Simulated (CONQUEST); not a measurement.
LiHg:

```
Hg Li
1.0
     3.28700    0.00000    0.00000
     0.00000    3.28700    0.00000
     0.00000    0.00000    3.28700
Hg Li
1 1
Cartesian
  1.6435 1.6435 1.6435
  0.0000 0.0000 0.0000
```

- Program: CONQUEST 1.3
- Task: single point
- Functional: PBE
- Potentials or basis: PseudoDojo NC PBE, SZ, grid cutoff 120 Ha
- k mesh: 8 × 8 × 8
- Occupations: fermi-dirac, width 0.05 eV
- Spin: no spin polarisation

On this cell: pressure 20.7 GPa; largest force zero by symmetry; band gap on the k mesh none (metal or under the smearing width).

The same run follows on a disturbed copy (atoms moved at random, drawn with an rms of 0.05 Å):

```
Hg Li
1.0
     3.28700    0.00000    0.00000
     0.00000    3.28700    0.00000
     0.00000    0.00000    3.28700
Hg Li
1 1
Direct
  0.51465 0.50793 0.49005
  0.98433 0.99855 0.01554
```

**Question.** What changes?

**Answer.** The energy (extrapolated to zero smearing) moves by +10.3 meV/atom; pressure 20.3 GPa; largest force 0.335 eV/Å; band gap on the k mesh none (metal or under the smearing width).

Forces on the atoms (eV/Å):
```
Hg  -0.245 -0.053  0.192
Li   0.249  0.079 -0.211
```

Stress tensor (GPa, compression positive):
```
20.05  0.10 -0.27
 0.10 20.47 -0.07
-0.27 -0.07 20.24
```

The forces don't sum to zero, so they hold noise of the program's grid.

Caveats: the atomic basis is small; the basis of atomic orbitals isn't converged, which shifts pressures, moduli and gaps; so large a pressure means that the cell lies far from this level's equilibrium, or that cutoff or potentials fall short (some runs).

Timing: of two timed runs behind this (PBE single point), the shorter took 11 s of wall time and the longer 12 s, on one thread of Intel Xeon Platinum 8488C (Sapphire Rapids). Launch command: `OMP_NUM_THREADS=1 Conquest`. The hosts were shared with other jobs.
